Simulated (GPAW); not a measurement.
# TiTe (P6_3/mmc) in GPAW: a series of runs

The runs below take TiTe through relaxation of cell and atoms, with PBEsol.

Program: GPAW 26.7.0. These are calculated values, not measurements. Logs are shortened: lines on timing, memory, paths and dates and some standing lists are left out, and cuts for length are marked. The log counts tension as positive stress, the text compression.

## Step 1: Starting point

It takes space group P6_3/mmc (No. 194, hexagonal). Conventional cell: a = 3.842 Å, b = 3.842 Å, c = 6.403 Å, α = 90.00°, β = 90.00°, γ = 120.00°. Te (site symmetry -6m2) has 6 Ti at 2.74 Å as nearest neighbours. Ti (site symmetry -3m) is surrounded by 6 Te at 2.74 Å.

## Step 2: Relaxation of cell and atoms, PBEsol, target pressure 10 GPa, at which the enthalpy is minimised

Contents of run.py:

```python
from ase import Atoms
from ase.filters import FrechetCellFilter
from ase.io import write
from ase.optimize import BFGS
from ase.units import GPa
from gpaw import GPAW, PW, setup_paths

setup_paths.insert(0, '.')

atoms = Atoms(['Te', 'Te', 'Ti', 'Ti'],
              cell=[[3.842, 0.0, 0.0],
                    [-1.921, 3.3272696013, 0.0],
                    [0.0, 0.0, 6.403]],
              scaled_positions=[[0.6666666667, 0.3333333333, 0.75],
                                [0.3333333333, 0.6666666667, 0.25],
                                [0.0, 0.0, 0.5],
                                [0.0, 0.0, 0.0]],
              pbc=True)

calc = GPAW(mode=PW(600),
            xc='PBEsol',
            kpts={'size': (6, 6, 3), 'gamma': True},
            occupations={'name': 'fermi-dirac', 'width': 0.05},
            nbands=34,
            convergence={'density': 1e-05, 'forces': 0.0001},
            maxiter=150,
            txt='gpaw.txt')
atoms.calc = calc
opt = BFGS(FrechetCellFilter(atoms, scalar_pressure=10 * GPa), trajectory='relax.traj', logfile='-')
done = opt.run(fmax=0.02, steps=60)
calc.write('gs.gpw')
write('result.traj', atoms)
print('Converged:', done)
print('Cell:', atoms.cell.cellpar().round(4))
print('Volume:', round(atoms.get_volume(), 4))
print(atoms.get_scaled_positions().round(5))
```

Potentials or basis: PAW data sets generated in the run's folder for this functional, pw.

Started as:

```
gpaw-setup -f PBEsol Te Ti
OMP_NUM_THREADS=1 python run.py
```

gpaw.txt:

```text
__  _  _
 | _ |_)|_||  |
 |__||  | ||/\| - 26.7.0

Input parameters:
  mode=PW(ecut=600.0),
  convergence={'density': 1e-05, 'forces': 0.0001},
  kpts=MonkhorstPack(size=(6, 6, 3), gamma=True),
  maxiter=150,
  nbands=34,
  occupations=Occupations(name='fermi-dirac', width=0.05),
  xc=XC(name='PBEsol')

Diagonalizing LCAO Hamiltonian
Converting LCAO to pw mode

             Te

       Ti
         Te

       Ti

Atoms  # Å, Bohr magnetons
|   | symbol |         x |        y |        z |    initial magnetic moments |
|---|--------|-----------|----------|----------|-----------------------------|
| 0 |     Te |  1.921000 | 1.109090 | 4.802250 | ( 0.0000,  0.0000,  0.0000) |
| 1 |     Te | -0.000000 | 2.218180 | 1.600750 | ( 0.0000,  0.0000,  0.0000) |
| 2 |     Ti |  0.000000 | 0.000000 | 3.201500 | ( 0.0000,  0.0000,  0.0000) |
| 3 |     Ti |  0.000000 | 0.000000 | 0.000000 | ( 0.0000,  0.0000,  0.0000) |

Unit cell  # Å
| periodic |         x |        y |        z |  lengths |     angles |
|----------|-----------|----------|----------|----------|------------|
|      yes |  3.842000 | 0.000000 | 0.000000 | 3.842000 |  90.000000 |
|      yes | -1.921000 | 3.327270 | 0.000000 | 3.842000 |  90.000000 |
|      yes |  0.000000 | 0.000000 | 6.403000 | 6.403000 | 120.000000 |

Number of symmetries: 12
Symmetry operations  # r_c * U_cc + t_c -> r_c
|    | kind |            matrix            |
|----|------|------------------------------|
|  0 |  σ   |  1, 1, 0,  0,-1, 0,  0, 0, 1 |
|  1 |  S6  |  1, 1, 0, -1, 0, 0,  0, 0,-1 |
|  2 |  E   |  1, 0, 0,  0, 1, 0,  0, 0, 1 |
|  3 |  C2  |  1, 0, 0, -1,-1, 0,  0, 0,-1 |
|  4 |  C2  |  0, 1, 0,  1, 0, 0,  0, 0,-1 |
|  5 |  C3  |  0, 1, 0, -1,-1, 0,  0, 0, 1 |
|  6 |  S6  |  0,-1, 0,  1, 1, 0,  0, 0,-1 |
|  7 |  σ   |  0,-1, 0, -1, 0, 0,  0, 0, 1 |
|  8 |  σ   | -1, 0, 0,  1, 1, 0,  0, 0, 1 |
|  9 |  i   | -1, 0, 0,  0,-1, 0,  0, 0,-1 |
| 10 |  C3  | -1,-1, 0,  1, 0, 0,  0, 0, 1 |
| 11 |  C2  | -1,-1, 0,  0, 1, 0,  0, 0,-1 |
[... 196 lines left out ...]
Stress tensor  # eV/Ang^3
|         x |         y |         z |
|-----------|-----------|-----------|
| -0.006256 |  0.000000 |  0.000000 |
|  0.000000 | -0.006256 |  0.000000 |
|  0.000000 |  0.000000 | -0.039488 |

Forces  # eV/Ang
|        x |       y |        z |
|----------|---------|----------|
|  0.00000 | 0.00000 |  0.00000 |  # Te   0
| -0.00000 | 0.00000 | -0.00000 |  # Te   1
|  0.00000 | 0.00000 |  0.00000 |  # Ti   2
|  0.00000 | 0.00000 |  0.00000 |  # Ti   3

Interpolating wave functions to new cell

             Te

       Ti
         Te

       Ti

Atoms  # Å, Bohr magnetons
|   | symbol |         x |         y |        z |    initial magnetic moments |
|---|--------|-----------|-----------|----------|-----------------------------|
| 0 |     Te |  1.913132 |  1.104547 | 4.794210 | ( 0.0000,  0.0000,  0.0000) |
| 1 |     Te | -0.000000 |  2.209094 | 1.598070 | ( 0.0000,  0.0000,  0.0000) |
| 2 |     Ti |  0.000000 | -0.000000 | 3.196140 | ( 0.0000,  0.0000,  0.0000) |
| 3 |     Ti |  0.000000 | -0.000000 | 0.000000 | ( 0.0000,  0.0000,  0.0000) |

Unit cell  # Å
| periodic |         x |         y |         z |  lengths |     angles |
|----------|-----------|-----------|-----------|----------|------------|
|      yes |  3.826264 | -0.000000 |  0.000000 | 3.826264 |  90.000000 |
|      yes | -1.913132 |  3.313642 | -0.000000 | 3.826264 |  90.000000 |
|      yes |  0.000000 | -0.000000 |  6.392280 | 6.392280 | 120.000000 |
[... 235 lines left out ...]
Atoms  # Å, Bohr magnetons
|   | symbol |         x |         y |         z |    initial magnetic moments |
|---|--------|-----------|-----------|-----------|-----------------------------|
| 0 |     Te |  1.861155 |  1.074538 |  4.753806 | ( 0.0000,  0.0000,  0.0000) |
| 1 |     Te | -0.000000 |  2.149077 |  1.584605 | ( 0.0000,  0.0000,  0.0000) |
| 2 |     Ti | -0.000000 | -0.000000 |  3.169206 | ( 0.0000,  0.0000,  0.0000) |
| 3 |     Ti |  0.000000 |  0.000000 | -0.000000 | ( 0.0000,  0.0000,  0.0000) |

Unit cell  # Å
| periodic |         x |        y |         z |  lengths |     angles |
|----------|-----------|----------|-----------|----------|------------|
|      yes |  3.722310 | 0.000000 | -0.000000 | 3.722310 |  90.000000 |
|      yes | -1.861155 | 3.223615 |  0.000000 | 3.722310 |  90.000000 |
|      yes |  0.000000 | 0.000000 |  6.338411 | 6.338411 | 120.000000 |

Number of symmetries: 12
Symmetry operations  # r_c * U_cc + t_c -> r_c
|    | kind |            matrix            |
|----|------|------------------------------|
|  0 |  σ   |  1, 1, 0,  0,-1, 0,  0, 0, 1 |
|  1 |  S6  |  1, 1, 0, -1, 0, 0,  0, 0,-1 |
|  2 |  E   |  1, 0, 0,  0, 1, 0,  0, 0, 1 |
|  3 |  C2  |  1, 0, 0, -1,-1, 0,  0, 0,-1 |
|  4 |  C2  |  0, 1, 0,  1, 0, 0,  0, 0,-1 |
|  5 |  C3  |  0, 1, 0, -1,-1, 0,  0, 0, 1 |
|  6 |  S6  |  0,-1, 0,  1, 1, 0,  0, 0,-1 |
|  7 |  σ   |  0,-1, 0, -1, 0, 0,  0, 0, 1 |
|  8 |  σ   | -1, 0, 0,  1, 1, 0,  0, 0, 1 |
|  9 |  i   | -1, 0, 0,  0,-1, 0,  0, 0,-1 |
| 10 |  C3  | -1,-1, 0,  1, 0, 0,  0, 0, 1 |
| 11 |  C2  | -1,-1, 0,  0, 1, 0,  0, 0,-1 |
[... 134 lines left out ...]
SCF iterations
|iter     | |      energy | eigst |  dens |force |
|---------|-|-------------|-------|-------|------|
|iter:   1| |  -24.297264 | -0.22 |       |      |
|iter:   2| |  -24.213844 | -2.35 | -1.34 |      |
|iter:   3| |  -23.877169 | -1.78 | -1.38 |      |
|iter:   4| |  -23.856258 | -3.10 | -2.00 |      |
|iter:   5| |  -23.861298 | -3.46 | -2.37 |      |
|iter:   6| |  -23.853580c| -4.23 | -2.15 |      |
|iter:   7| |  -23.853174c| -4.43 | -2.67 |      |
|iter:   8| |  -23.853169c| -6.15 | -3.63 |      |
|iter:   9| |  -23.853170c| -7.29 | -4.08 |      |
|iter:  10| |  -23.853170c| -8.06c| -4.97 |      |
|iter:  11| |  -23.853170c| -8.65c| -5.60c|      |
|iter:  12| |  -23.853170c| -9.33c| -6.10c|-3.93 |
|iter:  13| |  -23.853170c| -9.75c| -6.65c|-4.37c|

Converged in 13 steps
Energy contributions relative to reference atoms: (reference = -415819.312452)

Energy contributions:
  Kinetic:          64.187817
  Coulomb:         -53.835104
  Zero:              0.034188
  External:          0.000000
  Xc:              -34.228309
  Entropy:          -0.023524
  Spinorbit:         0.000000
  ----------------------------
  Free energy:     -23.864932
  Extrapolated:    -23.853170
[... 303 lines left out ...]
Atoms  # Å, Bohr magnetons
|   | symbol |         x |         y |         z |    initial magnetic moments |
|---|--------|-----------|-----------|-----------|-----------------------------|
| 0 |     Te |  1.831622 |  1.057488 |  5.011048 | ( 0.0000,  0.0000,  0.0000) |
| 1 |     Te | -0.000000 |  2.114975 |  1.670331 | ( 0.0000,  0.0000,  0.0000) |
| 2 |     Ti | -0.000000 | -0.000000 |  3.340690 | ( 0.0000,  0.0000,  0.0000) |
| 3 |     Ti |  0.000000 |  0.000000 | -0.000000 | ( 0.0000,  0.0000,  0.0000) |

Unit cell  # Å
| periodic |         x |        y |        z |  lengths |     angles |
|----------|-----------|----------|----------|----------|------------|
|      yes |  3.663244 | 0.000000 | 0.000000 | 3.663244 |  90.000000 |
|      yes | -1.831622 | 3.172463 | 0.000000 | 3.663244 |  90.000000 |
|      yes |  0.000000 | 0.000000 | 6.681379 | 6.681379 | 120.000000 |

Number of symmetries: 12
Symmetry operations  # r_c * U_cc + t_c -> r_c
|    | kind |            matrix            |
|----|------|------------------------------|
|  0 |  σ   |  1, 1, 0,  0,-1, 0,  0, 0, 1 |
|  1 |  S6  |  1, 1, 0, -1, 0, 0,  0, 0,-1 |
|  2 |  E   |  1, 0, 0,  0, 1, 0,  0, 0, 1 |
|  3 |  C2  |  1, 0, 0, -1,-1, 0,  0, 0,-1 |
|  4 |  C2  |  0, 1, 0,  1, 0, 0,  0, 0,-1 |
|  5 |  C3  |  0, 1, 0, -1,-1, 0,  0, 0, 1 |
|  6 |  S6  |  0,-1, 0,  1, 1, 0,  0, 0,-1 |
|  7 |  σ   |  0,-1, 0, -1, 0, 0,  0, 0, 1 |
|  8 |  σ   | -1, 0, 0,  1, 1, 0,  0, 0, 1 |
|  9 |  i   | -1, 0, 0,  0,-1, 0,  0, 0,-1 |
| 10 |  C3  | -1,-1, 0,  1, 0, 0,  0, 0, 1 |
| 11 |  C2  | -1,-1, 0,  0, 1, 0,  0, 0,-1 |
[... 454 lines left out ...]
Forces  # eV/Ang
|        x |        y |        z |
|----------|----------|----------|
| -0.00000 | -0.00000 | -0.00045 |  # Te   0
|  0.00000 | -0.00000 |  0.00045 |  # Te   1
|  0.00000 |  0.00000 |  0.00000 |  # Ti   2
|  0.00000 | -0.00000 |  0.00000 |  # Ti   3

Interpolating wave functions to new cell

            Te

       TiTe

       Ti

Atoms  # Å, Bohr magnetons
|   | symbol |         x |         y |         z |    initial magnetic moments |
|---|--------|-----------|-----------|-----------|-----------------------------|
| 0 |     Te |  1.760757 |  1.016573 |  5.418216 | ( 0.0000,  0.0000,  0.0000) |
| 1 |     Te | -0.000000 |  2.033147 |  1.806027 | ( 0.0000,  0.0000,  0.0000) |
| 2 |     Ti | -0.000000 | -0.000000 |  3.612121 | ( 0.0000,  0.0000,  0.0000) |
| 3 |     Ti |  0.000000 |  0.000000 | -0.000000 | ( 0.0000,  0.0000,  0.0000) |
[... 158 lines left out ...]
SCF iterations
|iter     | |      energy | eigst |  dens |force |
|---------|-|-------------|-------|-------|------|
|iter:   1| |  -24.365890 | -0.29 |       |      |
|iter:   2| |  -24.351571 | -2.45 | -1.55 |      |
|iter:   3| |  -24.278518 | -2.82 | -1.58 |      |
|iter:   4| |  -24.281350 | -3.22 | -2.09 |      |
|iter:   5| |  -24.272285c| -4.28 | -2.15 |      |
|iter:   6| |  -24.272047c| -5.02 | -2.74 |      |
|iter:   7| |  -24.272072c| -5.51 | -3.01 |      |
|iter:   8| |  -24.272074c| -7.06 | -4.04 |      |
|iter:   9| |  -24.272074c| -8.22c| -4.51 |      |
|iter:  10| |  -24.272074c| -8.58c| -5.16c|      |
|iter:  11| |  -24.272074c| -9.26c| -5.78c|-3.70 |
|iter:  12| |  -24.272074c| -9.90c| -6.26c|-4.35c|

Converged in 12 steps
Energy contributions relative to reference atoms: (reference = -415819.312452)

Energy contributions:
  Kinetic:          48.735513
  Coulomb:         -41.318753
  Zero:              0.055371
  External:          0.000000
  Xc:              -31.734289
  Entropy:          -0.019831
  Spinorbit:         0.000000
  ----------------------------
  Free energy:     -24.281989
  Extrapolated:    -24.272074
[... 31 lines left out ...]
Stress tensor  # eV/Ang^3
|         x |         y |         z |
|-----------|-----------|-----------|
| -0.030363 |  0.000000 |  0.000000 |
|  0.000000 | -0.030363 | -0.000000 |
|  0.000000 | -0.000000 | -0.023196 |

Forces  # eV/Ang
|        x |       y |        z |
|----------|---------|----------|
| -0.00000 | 0.00000 | -0.00048 |  # Te   0
|  0.00000 | 0.00000 |  0.00048 |  # Te   1
|  0.00000 | 0.00000 |  0.00000 |  # Ti   2
| -0.00000 | 0.00000 |  0.00000 |  # Ti   3

Interpolating wave functions to new cell

            Te

       TiTe

       Ti

Atoms  # Å, Bohr magnetons
|   | symbol |         x |         y |         z |    initial magnetic moments |
|---|--------|-----------|-----------|-----------|-----------------------------|
| 0 |     Te |  1.745970 |  1.008036 |  5.397618 | ( 0.0000,  0.0000,  0.0000) |
| 1 |     Te | -0.000000 |  2.016072 |  1.799171 | ( 0.0000,  0.0000,  0.0000) |
| 2 |     Ti | -0.000000 | -0.000000 |  3.598395 | ( 0.0000,  0.0000,  0.0000) |
| 3 |     Ti |  0.000000 |  0.000000 | -0.000000 | ( 0.0000,  0.0000,  0.0000) |
[... 716 lines left out ...]
Stress tensor  # eV/Ang^3
|         x |         y |         z |
|-----------|-----------|-----------|
| -0.062416 |  0.000000 |  0.000000 |
|  0.000000 | -0.062416 | -0.000000 |
|  0.000000 | -0.000000 | -0.062359 |

Forces  # eV/Ang
|       x |        y |        z |
|---------|----------|----------|
| 0.00000 |  0.00000 | -0.00015 |  # Te   0
| 0.00000 | -0.00000 |  0.00015 |  # Te   1
| 0.00000 |  0.00000 |  0.00000 |  # Ti   2
| 0.00000 | -0.00000 |  0.00000 |  # Ti   3

# Writing to gs.gpw (mode='')
```

Run time: 5.3 min. Hardware: 1 thread of Arm Neoverse V1, shared host; peak memory 0.28 GiB.

Results:

```yaml
Free_energy: -24.1341 eV
Relaxed_volume: 18.62 Å³/atom
Relaxed_cell: a = 3.472 Å, b = 3.472 Å, c = 7.133 Å, α = 90.00°, β = 90.00°, γ = 120.00°
Space_group_after_relaxing_to_0.05_Å: P6_3/mmc (No. 194)
Energy_change_on_relaxing_the_enthalpy_is_what_falls: -11.3 meV/atom
Ionic_steps: 10
Pressure_after_relaxing: 10.0 GPa
Band_gap_on_the_k_mesh: none (metal or under the smearing width)
```

The path:
| step | energy change (eV) | largest force (eV/Å) | pressure (GPa) | volume (Å³) |
| --- | --- | --- | --- | --- |
| 1 | 0.0000 | 0.0000 | 2.78 | 81.85 |
| 2 | 0.0137 | 0.0000 | 3.84 | 81.05 |
| 3 | 0.2263 | 0.0001 | 11.84 | 76.06 |
| 4 | 0.2069 | 0.0000 | 11.44 | 76.23 |
| 5 | -0.0406 | 0.0002 | 7.36 | 77.65 |
| 6 | -0.1975 | 0.0004 | 4.28 | 78.36 |
| 7 | -0.1926 | 0.0005 | 4.48 | 77.59 |
| 8 | -0.1301 | 0.0004 | 7.06 | 76.00 |
| 9 | -0.0406 | 0.0002 | 10.15 | 74.40 |
| 10 | -0.0451 | 0.0002 | 10.00 | 74.46 |

Final structure:
```cif
data_structure
_symmetry_space_group_name_H-M 'P 1'
_symmetry_Int_Tables_number 1
_cell_length_a 3.4718
_cell_length_b 3.4718
_cell_length_c 7.1333
_cell_angle_alpha 90.000
_cell_angle_beta 90.000
_cell_angle_gamma 120.000
_cell_volume 74.46
loop_
_atom_site_label
_atom_site_type_symbol
_atom_site_fract_x
_atom_site_fract_y
_atom_site_fract_z
_atom_site_occupancy
Te1 Te 0.66667 0.33333 0.75000 1
Te2 Te 0.33333 0.66667 0.25000 1
Ti1 Ti 0.00000 0.00000 0.50000 1
Ti2 Ti 0.00000 0.00000 0.00000 1
```

Caveat: the real-space grid changes only in steps as the cell moves. The run has no spin-orbit coupling, so splittings on Te are missing.

## Step 3: Relaxation of cell and atoms, PBEsol, target pressure 20 GPa, at which the enthalpy is minimised

run.py, as its differences from that of step 2:

```diff
@@ -28,3 +28,3 @@
 atoms.calc = calc
-opt = BFGS(FrechetCellFilter(atoms, scalar_pressure=10 * GPa), trajectory='relax.traj', logfile='-')
+opt = BFGS(FrechetCellFilter(atoms, scalar_pressure=20 * GPa), trajectory='relax.traj', logfile='-')
 done = opt.run(fmax=0.02, steps=60)
```

Potentials or basis: PAW data sets generated in the run's folder for this functional, pw.

Started as:

```
gpaw-setup -f PBEsol Te Ti
OMP_NUM_THREADS=1 python run.py
```

gpaw.txt:

```text
__  _  _
 | _ |_)|_||  |
 |__||  | ||/\| - 26.7.0

Input parameters:
  mode=PW(ecut=600.0),
  convergence={'density': 1e-05, 'forces': 0.0001},
  kpts=MonkhorstPack(size=(6, 6, 3), gamma=True),
  maxiter=150,
  nbands=34,
  occupations=Occupations(name='fermi-dirac', width=0.05),
  xc=XC(name='PBEsol')

Diagonalizing LCAO Hamiltonian
Converting LCAO to pw mode

             Te

       Ti
         Te

       Ti

Atoms  # Å, Bohr magnetons
|   | symbol |         x |        y |        z |    initial magnetic moments |
[... 764 lines left out ...]
Number of symmetries: 12
Symmetry operations  # r_c * U_cc + t_c -> r_c
|    | kind |            matrix            |
|----|------|------------------------------|
|  0 |  σ   |  1, 1, 0,  0,-1, 0,  0, 0, 1 |
|  1 |  S6  |  1, 1, 0, -1, 0, 0,  0, 0,-1 |
|  2 |  E   |  1, 0, 0,  0, 1, 0,  0, 0, 1 |
|  3 |  C2  |  1, 0, 0, -1,-1, 0,  0, 0,-1 |
|  4 |  C2  |  0, 1, 0,  1, 0, 0,  0, 0,-1 |
|  5 |  C3  |  0, 1, 0, -1,-1, 0,  0, 0, 1 |
|  6 |  S6  |  0,-1, 0,  1, 1, 0,  0, 0,-1 |
|  7 |  σ   |  0,-1, 0, -1, 0, 0,  0, 0, 1 |
|  8 |  σ   | -1, 0, 0,  1, 1, 0,  0, 0, 1 |
[... 1386 lines left out ...]
SCF iterations
|iter     | |      energy | eigst |  dens |force |
|---------|-|-------------|-------|-------|------|
|iter:   1| |  -24.222484 | +0.14 |       |      |
|iter:   2| |  -24.123065 | -2.30 | -1.28 |      |
|iter:   3| |  -23.743510 | -1.81 | -1.33 |      |
|iter:   4| |  -23.723433 | -2.91 | -1.90 |      |
|iter:   5| |  -23.741497 | -3.48 | -2.12 |      |
|iter:   6| |  -23.713809 | -3.73 | -1.91 |      |
|iter:   7| |  -23.713509 | -4.44 | -2.68 |      |
|iter:   8| |  -23.713519c| -5.87 | -3.39 |      |
|iter:   9| |  -23.713521c| -6.97 | -3.93 |      |
|iter:  10| |  -23.713521c| -8.42c| -4.53 |      |
|iter:  11| |  -23.713521c| -9.03c| -5.46c|      |
|iter:  12| |  -23.713521c| -9.48c| -5.94c|-3.87 |
|iter:  13| |  -23.713521c|-10.03c| -6.36c|-4.62c|

Converged in 13 steps
Energy contributions relative to reference atoms: (reference = -415819.312452)

Energy contributions:
  Kinetic:          76.286482
  Coulomb:         -62.882473
  Zero:             -0.034840
  External:          0.000000
  Xc:              -37.073414
  Entropy:          -0.018552
  Spinorbit:         0.000000
  ----------------------------
  Free energy:     -23.722797
  Extrapolated:    -23.713521
[... 534 lines left out ...]
Forces  # eV/Ang
|        x |        y |        z |
|----------|----------|----------|
| -0.00000 | -0.00000 |  0.00008 |  # Te   0
|  0.00000 |  0.00000 | -0.00008 |  # Te   1
|  0.00000 | -0.00000 |  0.00000 |  # Ti   2
|  0.00000 |  0.00000 |  0.00000 |  # Ti   3

# Writing to gs.gpw (mode='')
```

It took 5.6 min on 1 thread of Arm Neoverse V1, shared host; peak memory 0.3 GiB.

Results:

| Quantity | Value |
| --- | --- |
| Free energy | -23.7035 eV |
| Relaxed volume | 17.48 Å³/atom |
| Relaxed cell | a = 3.379 Å, b = 3.379 Å, c = 7.070 Å, α = 90.00°, β = 90.00°, γ = 120.00° |
| Space group after relaxing (to 0.05 Å) | P6_3/mmc (No. 194) |
| Energy change on relaxing (the enthalpy is what falls) | +96.3 meV/atom |
| Ionic steps | 11 |
| Pressure after relaxing | 20.0 GPa |
| Band gap on the k mesh | none (metal or under the smearing width) |

The path:
```csv
step,energy change (eV),largest force (eV/Å),pressure (GPa),volume (Å³)
1,0.0000,0.0000,2.78,81.85
2,0.0480,0.0000,5.46,79.95
3,0.7660,0.0001,23.08,71.20
4,0.6339,0.0000,20.66,72.11
5,0.5342,0.0000,18.96,72.72
6,0.1539,0.0002,12.91,74.60
7,-0.0787,0.0003,8.94,75.63
8,-0.0525,0.0003,9.99,74.62
9,0.3659,0.0002,19.19,70.10
10,0.3877,0.0001,20.10,69.90
11,0.3852,0.0001,20.00,69.92
```

Final structure:
```yaml
crystal:
  lattice:
    - [3.37921, 0.00000, 0.00000]
    - [-1.68961, 2.92648, 0.00000]
    - [0.00000, 0.00000, 7.07034]
  atoms:
    - { symbol: Te, position: [0.66667, 0.33333, 0.75000] }
    - { symbol: Te, position: [0.33333, 0.66667, 0.25000] }
    - { symbol: Ti, position: [0.00000, 0.00000, 0.50000] }
    - { symbol: Ti, position: [0.00000, 0.00000, 0.00000] }
```

Caveat: the real-space grid changes only in steps as the cell moves. The run has no spin-orbit coupling, so splittings on Te are missing.
